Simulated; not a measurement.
**Orbital-resolved density of states of Cs$_{3}$Sb**

```xyz
4
Lattice="0.0000 4.6228 4.6228 4.6228 0.0000 4.6228 4.6228 4.6228 0.0000" Properties=species:S:1:pos:R:3 pbc="T T T"
Cs    6.9342    6.9342    6.9342
Cs    2.3114    2.3114    2.3114
Cs    4.6228    4.6228    4.6228
Sb    0.0000    0.0000    0.0000
```

Atom numbers follow the list: Cs1, Cs2, Cs3, Sb4.

The cell is the one relaxed in the Materials Project (mp-10378), not relaxed further here; entries there can be hypothetical.

No spin–orbit coupling, which matters for the heavy atoms here.

Theory: DFT, LDA, all-electron LAPW, scalar-relativistic.

Sampling and basis: a Γ-centred 5×5×5 k mesh, Fermi–Dirac smearing of 0.03 eV, basis error target 1 meV/atom, no spin polarisation.

States per eV for one atom of each kind, in 0.4 eV bins named by their centres, from the valence-band top, projected on a minimal set of Löwdin-orthogonalised atomic shells; orbitals are real harmonics on the Cartesian axes, equal curves share a column, and empty bins are left out, as is all above 3.5 eV, near the top of the computed bands.

Cs1 5p:

```
# E all pz=px=py
-10.4 1.17 0.39
-9.6 2.63 0.88
-9.2 10.81 3.60
-7.2 0.15 0.05
-0.8 0.04 0.01
-0.4 0.06 0.02
0.0 0.02 0.01
1.6 0.03 0.01
2.0 0.02 0.01
2.4 0.01 0.00
2.8 0.01 0.00
3.2 0.01 0.00
```

Cs3 5p:

```
# E all pz=px=py
-10.4 12.34 4.11
-9.6 0.13 0.04
-9.2 2.33 0.78
-7.2 0.02 0.01
-0.8 0.04 0.01
-0.4 0.02 0.01
1.6 0.01 0.00
2.0 0.02 0.01
2.4 0.01 0.00
2.8 0.01 0.00
3.2 0.01 0.00
```

Sb4 5p:

```
# E all pz=px=py
-10.4 0.05 0.02
-9.6 0.04 0.01
-9.2 0.11 0.04
-0.8 3.06 1.02
-0.4 6.73 2.24
0.0 1.74 0.58
1.2 0.02 0.01
1.6 0.26 0.09
2.0 0.39 0.13
2.4 0.36 0.12
2.8 0.24 0.08
3.2 0.12 0.04
```

Cs1 6s:

```
# E all
-10.4 0.10
-9.6 0.02
-9.2 0.03
-7.2 0.13
-0.8 0.49
-0.4 0.20
0.0 0.02
1.2 0.05
1.6 0.45
2.0 0.59
2.4 0.53
2.8 0.22
3.2 0.15
```

Cs3 6s:

```
# E all
-9.6 0.15
-9.2 0.03
-7.2 0.03
-0.8 0.43
-0.4 0.03
0.0 0.01
0.8 0.01
1.2 0.04
1.6 1.57
2.0 0.90
2.4 0.21
2.8 0.16
3.2 0.10
```

Sb4 5s:

```
# E all
-10.4 0.03
-9.6 0.08
-9.2 0.11
-7.2 4.34
-0.8 0.06
1.2 0.02
1.6 0.08
2.0 0.07
2.4 0.06
2.8 0.04
3.2 0.02
```

Time and hardware: the run behind this (4 atoms in its input) took 29 s of wall time on one thread (processor not recorded). The program was a development build.
